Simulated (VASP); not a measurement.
Crystal: SiO2.

```
CELL_PARAMETERS angstrom
4.91656 0.00000 0.00000
-2.45828 4.25786 0.00000
0.00000 0.00000 5.43163
ATOMIC_POSITIONS crystal
Si 0.46880 0.00000 0.66667
Si 0.53120 0.53120 0.00000
Si 0.00000 0.46880 0.33333
O 0.73144 0.14454 0.45218
O 0.85546 0.58690 0.11885
O 0.41310 0.26856 0.78551
O 0.26856 0.41310 0.21449
O 0.58690 0.85546 0.88115
O 0.14454 0.73144 0.54782
```

The cell comes from a database or a generator and needn't be the stable form of this composition.

Base run:

| Quantity | Value |
| --- | --- |
| Program | VASP 6.6.1 |
| Functional | r2SCAN |
| Potentials or basis | VASP PAW PBE potentials, release 64 (Si, O) |
| Cutoff | 520 eV |
| k mesh | 6 × 6 × 6 |
| Occupations | gaussian, width 0.02 eV |
| Spin | no spin polarisation |

Its results: band gap on the k mesh 6.60 eV, indirect (least direct gap 6.91 eV).

**Question.** The run is repeated on the same cell with these changes: functional from r2SCAN to TB-mBJ. What comes out?

**Answer.** Band gap on the k mesh 8.56 eV, indirect (least direct gap 8.78 eV).

Wall-clock times with 9 atoms in the input: TB-mBJ band structure, 3.4 min; r2SCAN band structure, 7 min. They ran on 2 MPI ranks of Intel Xeon 6975P-C (Granite Rapids). Launch command: `mpirun -np 2 vasp_std > vasp.out`. This isn't a like-for-like benchmark. The hosts were shared with other jobs, which can slow a run.
